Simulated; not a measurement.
# In (P6_3/mmc): notebook

The runs below take In through single point, equation of state, with PBEsol, LDA.

Program: an electronic-structure code. These are calculated values, not measurements. Logs are shortened: lines on timing, memory, paths and dates and some standing lists are left out, and cuts for length are marked.

## (1) The crystal as given

Symmetry: P6_3/mmc, No. 194, hexagonal system. Conventional cell: a = 3.335 Å, b = 3.335 Å, c = 5.509 Å, α = 90.00°, β = 90.00°, γ = 120.00°. In (site symmetry -6m2) has 12 In at 3.34 to 3.36 Å as nearest neighbours.

This isn't the form of In at room conditions, which is tetragonal.

## (2) Single point, PBEsol, 24.95 Å³/atom (volume scaled by 0.94)

Contents of input.yaml:

```yaml
crystal:
  lattice:
    - [3.2673945583, 0.0, 0.0]
    - [-1.6336972791, 2.8296466917, 0.0]
    - [0.0, 0.0, 5.3966798754]
  atoms:
    - { symbol: In, position: [0.6666666667, 0.3333333333, 0.75] }
    - { symbol: In, position: [0.3333333333, 0.6666666667, 0.25] }
kpoints:
  mp_grid: { grid: [9, 9, 5] }
scf:
  occupations: { method: fermi_dirac, width: 0.05 }
hamiltonian:
  xc: pbesol
  pseudopotentials: { kind: all_electron, lapw: { basis_error: 0.0005 } }
output:
  forces: true
  stress: true
  eigenvalues: true
```

Potentials or basis: all-electron LAPW, scalar-relativistic.

Started as:

```console
$ dft run input.yaml --threads 1 --pin off --max-ram 3072MiB --backend cpu --events-out ev --progress --plain --runs-dir out
```

Output:

```text
Warning: RAYON_NUM_THREADS=1 ignored (pool sized by the plan → 1); use --threads N
LAPW: plane waves up to 7.082 Å⁻¹, error target 5.0e-4 eV per atom; small_component_spin mean_spin; In in spheres of 1.634 Å, 21 of its electrons in bands, Dirac shells [] (how accurate: hamiltonian.pseudopotentials.lapw.basis_error, Limitations)
Engine: dft, aarch64-unknown-linux-gnu
Pseudopotentials: kind: all_electron
Pseudopotential: In, LAPW, valence charge 21, lapw/all_electron/scalar/gaussian/In, Koelling and Harmon's equation, gaussian nucleus
Functional definition: PBEsol
  exchange = pbesol_x
  correlation = pbesol_c
Crystal: 2 atoms, lattice volume = 49.895 Å³
Basis set: ecut = 191.11260192689198 eV, 313 PW (Γ), exchange–correlation at level 2
Bands: 26, of which v1, the nominal top of the filled ones, is band 21 counted from 1 (20 counted from 0)
Symmetry: 24 space group operations
Space group: P63/mmc (ITA 194), of the structure as read, at distance tolerance 3.7e-5 Å
k-points: 36 of 405
Non-local potential: In, projectors of the file, none
Initial density: superposition of atomic densities (chi_scale 0.1, normalization cell)
Initial wavefunctions: plane waves of lowest kinetic energy (no species holds an atomic orbital)
Functional: x = pbesol(κ = 0.804, μ = 0.12345679012345678), c = pbesol(β = 0.046)
iter 1 solved again at ethr=2.76e-5 eV; its pass at ethr=1.00e-1 eV (dr2=1.16e-2 eV) is discarded
SCF iter   1: F=—  HF=-319947.156675 eV  |F-HF|=—  |Δ(HF+E_count)|=         —  Δρ=5.90e-3  dr2=1.17e-2  ethr=2.76e-5  ⟨swp⟩=3.5  Hψ=6653  notcnv=0
preconditioner: auto → Kerker (q_TF=auto, 2.651 Å⁻¹)  [metal: Δε(μ)=0.081 eV  Ē_g=16.402 eV  σ=0.050 eV  W_gap=0.38  n_scr=22 (ndim 8)  ℏωp=26.8 eV  f_vac=0.000  D(μ)=1.27/eV (n_scr^D=2)]
SCF iter   2: F=—  HF=-319947.088313 eV  |F-HF|=—  |Δ(HF+E_count)|=   6.84e-2  Δρ=3.10e-3  dr2=4.09e-3  ethr=2.76e-5  ⟨swp⟩=2.1  Hψ=2880  notcnv=0
SCF iter   3: F=—  HF=-319947.082905 eV  |F-HF|=—  |Δ(HF+E_count)|=   5.41e-3  Δρ=2.07e-3  dr2=2.13e-3  ethr=9.74e-6  ⟨swp⟩=2.0  Hψ=2838  notcnv=0
SCF iter   4: F=—  HF=-319947.081968 eV  |F-HF|=—  |Δ(HF+E_count)|=   9.36e-4  Δρ=8.75e-4  dr2=5.04e-4  ethr=5.06e-6  ⟨swp⟩=2.0  Hψ=2838  notcnv=0
iter 5 solved again at ethr=9.96e-8 eV; its pass at ethr=1.20e-6 eV (dr2=4.18e-5 eV) is discarded
SCF iter   5: F=—  HF=-319947.082049 eV  |F-HF|=—  |Δ(HF+E_count)|=   8.11e-5  Δρ=2.40e-4  dr2=4.18e-5  ethr=9.96e-8  ⟨swp⟩=2.0  Hψ=4758  notcnv=0
SCF iter   6: F=—  HF=-319947.082053 eV  |F-HF|=—  |Δ(HF+E_count)|=   3.30e-6  Δρ=5.10e-5  dr2=1.21e-6  ethr=9.94e-8  ⟨swp⟩=2.0  Hψ=2838  notcnv=0
SCF iter   7: F=—  HF=-319947.082053 eV  |F-HF|=—  |Δ(HF+E_count)|=   4.94e-8  Δρ=1.31e-5  dr2=1.18e-7  ethr=2.88e-9  ⟨swp⟩=2.0  Hψ=2838  notcnv=0
SCF iter   8: F=-319947.082053 eV  HF=-319947.082053 eV  |F-HF|=1.11e-9  |Δ(HF+E_count)|=   1.07e-8  Δρ=3.40e-6  dr2=8.06e-9  ethr=2.80e-10  ⟨swp⟩=2.0  Hψ=2838  notcnv=0
SCF 1 converged in 8 iterations: F = -319947.082053 eV  dr2 = 8.06e-9
SCF converged after 8 iterations
Free energy (F): -319947.082053 eV
Harris-Foulkes:  -319947.082053 eV  (|F-HF|=1.11e-9)
Internal energy: -319947.071005 eV  (E = F + TS)
E sigma→0 (E₀):  -319947.076529 eV
Entropy (-TS):   -0.011047 eV (-5.524 meV/atom)
Fermi energy:    14.273031 eV
--- Per-component energies (eV) ---
  E_band       = -1062.978866
  E_kinetic    = 335797.006139
  E_xc         = -8559.424332
  E_electrostatic = -647184.652812  (all electrons and nuclei)
  E_smearing   = -0.011047  (= −TS)
  E_closure    = 0.000000  (closes the sum)
  E_atoms      = -319941.190978  (free atoms, spherical and without spin; not in F)
  Σ components = -319947.082053   (vs F -319947.082053, Δ=0.00e0)
  Basis errors (estimates in eV, not in F): energy 9.1e-5 per atom: plane waves 8.9e-5 (6.3e-5 summed), levels above the bands 8.2e-51, relativity 6.4e-9, radial functions 2.1e-6, core shells 9.3e-10; eigenvalues (radial functions only) 1.2e-6; not estimated: angular momenta, meshes, grids; target (lapw.basis_error) 5.0e-4; muffin-tin radii In 1.634 Å
--- Forces (eV/Å), atoms counted from 1 ---
  atom   1  In     0.00000000    -0.00000000     0.00000000
  atom   2  In    -0.00000000     0.00000000     0.00000000
  max |Σ_I F_I| component: 1.16e-18 eV/Å
--- Stress (GPa, compression-positive) ---
        1.611036      -0.000000       0.000000
       -0.000000       1.611036       0.000000
        0.000000       0.000000       0.649390
  P = ⅓ Tr σ = 1.2905 GPa (12.905 kbar)
--- Band table (eV; the first three rows and the last of 36) ---
  k-point 0: bands = ["-101.0641", "-101.0636", "-59.5867", "-59.5841", "-59.5841", "-59.5825", "-59.5825", "-59.5775", "-0.4809", "-0.4013", "-0.3681", "-0.3681", "-0.3355", "-0.3355", "-0.2499", "-0.2499", "-0.0390", "-0.0390", "4.3145", "9.7258", "10.5750", "23.0257", "23.0257", "24.9178", "24.9178", "24.9935"]
  k-point 1: bands = ["-101.0641", "-101.0636", "-59.5858", "-59.5839", "-59.5839", "-59.5827", "-59.5827", "-59.5784", "-0.4697", "-0.4044", "-0.3809", "-0.3809", "-0.3472", "-0.3472", "-0.2138", "-0.2138", "-0.0505", "-0.0505", "4.5392", "8.0045", "12.7349", "22.4586", "23.2193", "23.2193", "24.8222", "24.8222"]
  k-point 2: bands = ["-101.0639", "-101.0638", "-59.5835", "-59.5835", "-59.5835", "-59.5831", "-59.5831", "-59.5807", "-0.4433", "-0.4178", "-0.3871", "-0.3871", "-0.3715", "-0.3715", "-0.1467", "-0.1467", "-0.0871", "-0.0871", "5.2231", "6.3806", "15.6650", "18.9557", "23.7492", "23.7492", "24.4086", "24.4086"]
  k-point 35: bands = ["-101.0634", "-101.0634", "-59.5896", "-59.5896", "-59.5893", "-59.5885", "-59.5806", "-59.5806", "-0.4444", "-0.4444", "-0.3757", "-0.2589", "-0.2309", "-0.2309", "-0.2000", "-0.1983", "-0.0330", "-0.0330", "11.6687", "11.6687", "13.0996", "13.0996", "13.2225", "14.3281", "21.3564", "21.3564"]
```

Run time: 8.2 s. Hardware: 1 thread of Arm Neoverse V2, shared host; peak memory 0.3 GiB.

Results:

```
Free energy            : -319947.0821 eV
Pressure               : 1.3 GPa
Band gap on the k mesh : none (metal or under the smearing width)
```

## (3) Single point, PBEsol, 25.48 Å³/atom (volume scaled by 0.96)

input.yaml: that of step 2 with these lines changed.

```diff
@@ -2,5 +2,5 @@
   lattice:
-    - [3.2673945583, 0.0, 0.0]
-    - [-1.6336972791, 2.8296466917, 0.0]
-    - [0.0, 0.0, 5.3966798754]
+    - [3.2904051372, 0.0, 0.0]
+    - [-1.6452025686, 2.8495744376, 0.0]
+    - [0.0, 0.0, 5.4346859154]
   atoms:
```

Potentials or basis: all-electron LAPW, scalar-relativistic.

Started as:

```console
$ dft run input.yaml --threads 1 --pin off --max-ram 3072MiB --backend cpu --events-out ev --progress --plain --runs-dir out
```

It took 8.2 s on 1 thread of Arm Neoverse V2, shared host; peak memory 0.3 GiB.

The run converged. Its results:

- Free energy: -319947.0872 eV
- Pressure: 0.3 GPa
- Band gap on the k mesh: none (metal or under the smearing width)

## (4) Single point, PBEsol, 26.01 Å³/atom (volume scaled by 0.98)

input.yaml: that of step 3 with these lines changed.

```diff
@@ -2,5 +2,5 @@
   lattice:
-    - [3.2904051372, 0.0, 0.0]
-    - [-1.6452025686, 2.8495744376, 0.0]
-    - [0.0, 0.0, 5.4346859154]
+    - [3.3130983036, 0.0, 0.0]
+    - [-1.6565491518, 2.8692272962, 0.0]
+    - [0.0, 0.0, 5.4721676924]
   atoms:
```

Started as:

```console
$ dft run input.yaml --threads 1 --pin off --max-ram 3072MiB --backend cpu --events-out ev --progress --plain --runs-dir out
```

It took 8.2 s on 1 thread of Arm Neoverse V2, shared host; peak memory 0.3 GiB.

It converged, with:

* Free energy: -319947.0860 eV
* Pressure: -0.6 GPa
* Band gap on the k mesh: none (metal or under the smearing width)

## (5) Single point, PBEsol, 26.54 Å³/atom

input.yaml: that of step 4 with these lines changed.

```diff
@@ -2,5 +2,5 @@
   lattice:
-    - [3.3130983036, 0.0, 0.0]
-    - [-1.6565491518, 2.8692272962, 0.0]
-    - [0.0, 0.0, 5.4721676924]
+    - [3.335484782, 0.0, 0.0]
+    - [-1.667742391, 2.8886145552, 0.0]
+    - [0.0, 0.0, 5.50914292]
   atoms:
```

Started as:

```console
$ dft run input.yaml --threads 1 --pin off --max-ram 3072MiB --backend cpu --events-out ev --progress --plain --runs-dir out
```

Wall time 8.2 s (1 thread of Arm Neoverse V2, shared host); peak memory 0.3 GiB.

Results (log left out):

```yaml
Free_energy: -319947.0793 eV
Pressure: -1.4 GPa
Band_gap_on_the_k_mesh: none (metal or under the smearing width)
```

## (6) Single point, PBEsol, 27.07 Å³/atom (volume scaled by 1.02)

input.yaml: that of step 5 with these lines changed.

```diff
@@ -2,5 +2,5 @@
   lattice:
-    - [3.335484782, 0.0, 0.0]
-    - [-1.667742391, 2.8886145552, 0.0]
-    - [0.0, 0.0, 5.50914292]
+    - [3.357574729, 0.0, 0.0]
+    - [-1.6787873645, 2.9077450104, 0.0]
+    - [0.0, 0.0, 5.5456283735]
   atoms:
```

Potentials or basis: all-electron LAPW, scalar-relativistic.

Started as:

```console
$ dft run input.yaml --threads 1 --pin off --max-ram 3072MiB --backend cpu --events-out ev --progress --plain --runs-dir out
```

Run time: 8.1 s. Hardware: 1 thread of Arm Neoverse V2, shared host; peak memory 0.3 GiB.

It converged, with:

* Free energy: -319947.0680 eV
* Pressure: -2.0 GPa
* Band gap on the k mesh: none (metal or under the smearing width)

## (7) Single point, PBEsol, 27.60 Å³/atom (volume scaled by 1.04)

input.yaml: that of step 6 with these lines changed.

```diff
@@ -2,5 +2,5 @@
   lattice:
-    - [3.357574729, 0.0, 0.0]
-    - [-1.6787873645, 2.9077450104, 0.0]
-    - [0.0, 0.0, 5.5456283735]
+    - [3.3793777732, 0.0, 0.0]
+    - [-1.6896888866, 2.9266270006, 0.0]
+    - [0.0, 0.0, 5.5816399564]
   atoms:
```

Started as:

```console
$ dft run input.yaml --threads 1 --pin off --max-ram 3072MiB --backend cpu --events-out ev --progress --plain --runs-dir out
```

It took 8 s on 1 thread of Arm Neoverse V2, shared host; peak memory 0.3 GiB.

The run converged. Its results:

```
Free energy            : -319947.0528 eV
Pressure               : -2.6 GPa
Band gap on the k mesh : none (metal or under the smearing width)
```

## (8) Single point, PBEsol, 28.13 Å³/atom (volume scaled by 1.06)

input.yaml: that of step 7 with these lines changed.

```diff
@@ -2,5 +2,5 @@
   lattice:
-    - [3.3793777732, 0.0, 0.0]
-    - [-1.6896888866, 2.9266270006, 0.0]
-    - [0.0, 0.0, 5.5816399564]
+    - [3.4009030527, 0.0, 0.0]
+    - [-1.7004515264, 2.9452684395, 0.0]
+    - [0.0, 0.0, 5.6171927618]
   atoms:
```

Started as:

```console
$ dft run input.yaml --threads 1 --pin off --max-ram 3072MiB --backend cpu --events-out ev --progress --plain --runs-dir out
```

Wall time 8.2 s (1 thread of Arm Neoverse V2, shared host); peak memory 0.3 GiB.

It converged, with:

```
Free energy            : -319947.0342 eV
Pressure               : -3.0 GPa
Band gap on the k mesh : none (metal or under the smearing width)
```

## (9) Single point, LDA, 24.95 Å³/atom (volume scaled by 0.94)

Contents of input.yaml:

```yaml
crystal:
  lattice:
    - [3.2673945583, 0.0, 0.0]
    - [-1.6336972791, 2.8296466917, 0.0]
    - [0.0, 0.0, 5.3966798754]
  atoms:
    - { symbol: In, position: [0.6666666667, 0.3333333333, 0.75] }
    - { symbol: In, position: [0.3333333333, 0.6666666667, 0.25] }
kpoints:
  mp_grid: { grid: [9, 9, 5] }
scf:
  occupations: { method: fermi_dirac, width: 0.05 }
hamiltonian:
  xc: lda
  pseudopotentials: { kind: all_electron, lapw: { basis_error: 0.001 } }
output:
  forces: true
  stress: true
  eigenvalues: true
```

Potentials or basis: all-electron LAPW, scalar-relativistic.

Started as:

```console
$ dft run input.yaml --threads 1 --pin off --max-ram 3072MiB --backend cpu --events-out ev --progress --plain --runs-dir out
```

Run time: 6.7 s. Hardware: 1 thread of Arm Neoverse V2, shared host; peak memory 0.28 GiB.

It converged, with:

* Free energy: -319810.8750 eV
* Pressure: -0.5 GPa
* Band gap on the k mesh: none (metal or under the smearing width)

## (10) Single point, LDA, 25.48 Å³/atom (volume scaled by 0.96)

input.yaml: that of step 9 with these lines changed.

```diff
@@ -2,5 +2,5 @@
   lattice:
-    - [3.2673945583, 0.0, 0.0]
-    - [-1.6336972791, 2.8296466917, 0.0]
-    - [0.0, 0.0, 5.3966798754]
+    - [3.2904051372, 0.0, 0.0]
+    - [-1.6452025686, 2.8495744376, 0.0]
+    - [0.0, 0.0, 5.4346859154]
   atoms:
```

Started as:

```console
$ dft run input.yaml --threads 1 --pin off --max-ram 3072MiB --backend cpu --events-out ev --progress --plain --runs-dir out
```

Wall time 6.7 s (1 thread of Arm Neoverse V2, shared host); peak memory 0.28 GiB.

It converged, with:

* Free energy: -319810.8684 eV
* Pressure: -1.4 GPa
* Band gap on the k mesh: none (metal or under the smearing width)

## (11) Single point, LDA, 26.01 Å³/atom (volume scaled by 0.98)

input.yaml: that of step 10 with these lines changed.

```diff
@@ -2,5 +2,5 @@
   lattice:
-    - [3.2904051372, 0.0, 0.0]
-    - [-1.6452025686, 2.8495744376, 0.0]
-    - [0.0, 0.0, 5.4346859154]
+    - [3.3130983036, 0.0, 0.0]
+    - [-1.6565491518, 2.8692272962, 0.0]
+    - [0.0, 0.0, 5.4721676924]
   atoms:
```

Started as:

```console
$ dft run input.yaml --threads 1 --pin off --max-ram 3072MiB --backend cpu --events-out ev --progress --plain --runs-dir out
```

Wall time 6.7 s (1 thread of Arm Neoverse V2, shared host); peak memory 0.28 GiB.

Results (log left out):

* Free energy: -319810.8563 eV
* Pressure: -2.2 GPa
* Band gap on the k mesh: none (metal or under the smearing width)

## (12) Single point, LDA, 26.54 Å³/atom

input.yaml: that of step 11 with these lines changed.

```diff
@@ -2,5 +2,5 @@
   lattice:
-    - [3.3130983036, 0.0, 0.0]
-    - [-1.6565491518, 2.8692272962, 0.0]
-    - [0.0, 0.0, 5.4721676924]
+    - [3.335484782, 0.0, 0.0]
+    - [-1.667742391, 2.8886145552, 0.0]
+    - [0.0, 0.0, 5.50914292]
   atoms:
```

Potentials or basis: all-electron LAPW, scalar-relativistic.

Started as:

```console
$ dft run input.yaml --threads 1 --pin off --max-ram 3072MiB --backend cpu --events-out ev --progress --plain --runs-dir out
```

Wall time 6.6 s (1 thread of Arm Neoverse V2, shared host); peak memory 0.28 GiB.

The run converged. Its results:

| Item | Value |
| --- | --- |
| Free energy | -319810.8394 eV |
| Pressure | -2.9 GPa |
| Band gap on the k mesh | none (metal or under the smearing width) |

## (13) Single point, LDA, 27.07 Å³/atom (volume scaled by 1.02)

input.yaml: that of step 12 with these lines changed.

```diff
@@ -2,5 +2,5 @@
   lattice:
-    - [3.335484782, 0.0, 0.0]
-    - [-1.667742391, 2.8886145552, 0.0]
-    - [0.0, 0.0, 5.50914292]
+    - [3.357574729, 0.0, 0.0]
+    - [-1.6787873645, 2.9077450104, 0.0]
+    - [0.0, 0.0, 5.5456283735]
   atoms:
```

Started as:

```console
$ dft run input.yaml --threads 1 --pin off --max-ram 3072MiB --backend cpu --events-out ev --progress --plain --runs-dir out
```

Run time: 6.7 s. Hardware: 1 thread of Arm Neoverse V2, shared host; peak memory 0.28 GiB.

The run converged. Its results:

* Free energy: -319810.8186 eV
* Pressure: -3.4 GPa
* Band gap on the k mesh: none (metal or under the smearing width)

## (14) Single point, LDA, 27.60 Å³/atom (volume scaled by 1.04)

input.yaml: that of step 13 with these lines changed.

```diff
@@ -2,5 +2,5 @@
   lattice:
-    - [3.357574729, 0.0, 0.0]
-    - [-1.6787873645, 2.9077450104, 0.0]
-    - [0.0, 0.0, 5.5456283735]
+    - [3.3793777732, 0.0, 0.0]
+    - [-1.6896888866, 2.9266270006, 0.0]
+    - [0.0, 0.0, 5.5816399564]
   atoms:
```

Started as:

```console
$ dft run input.yaml --threads 1 --pin off --max-ram 3072MiB --backend cpu --events-out ev --progress --plain --runs-dir out
```

It took 6.7 s on 1 thread of Arm Neoverse V2, shared host; peak memory 0.27 GiB.

Results (log left out):

- Free energy: -319810.7944 eV
- Pressure: -3.9 GPa
- Band gap on the k mesh: none (metal or under the smearing width)

## (15) Single point, LDA, 28.13 Å³/atom (volume scaled by 1.06)

input.yaml: that of step 14 with these lines changed.

```diff
@@ -2,5 +2,5 @@
   lattice:
-    - [3.3793777732, 0.0, 0.0]
-    - [-1.6896888866, 2.9266270006, 0.0]
-    - [0.0, 0.0, 5.5816399564]
+    - [3.4009030527, 0.0, 0.0]
+    - [-1.7004515264, 2.9452684395, 0.0]
+    - [0.0, 0.0, 5.6171927618]
   atoms:
```

Potentials or basis: all-electron LAPW, scalar-relativistic.

Started as:

```console
$ dft run input.yaml --threads 1 --pin off --max-ram 3072MiB --backend cpu --events-out ev --progress --plain --runs-dir out
```

Run time: 6.6 s. Hardware: 1 thread of Arm Neoverse V2, shared host; peak memory 0.27 GiB.

The run converged. Its results:

```
Free energy            : -319810.7671 eV
Pressure               : -4.3 GPa
Band gap on the k mesh : none (metal or under the smearing width)
```

## (16) Equation of state, LDA

No new run: the results of the series are fitted here.

Results:

```yaml
Equilibrium_volume: "24.66 Å³/atom (rough: see the caveat)"
Bulk_modulus_at_fixed_shape_and_positions: 49 GPa (rough)
```

Energy against volume, from the lowest point:
```csv
volume (Å³/atom),energy (meV/atom)
24.948,0.00
25.478,3.28
26.009,9.36
26.540,17.80
27.071,28.20
27.602,40.29
28.133,53.93
```

Caveat: the minimum lies near or beyond the end of the volumes run; the cell was scaled at fixed shape and fractional positions, which overstates the stiffness of a crystal with free parameters, most of all of layers and chains.
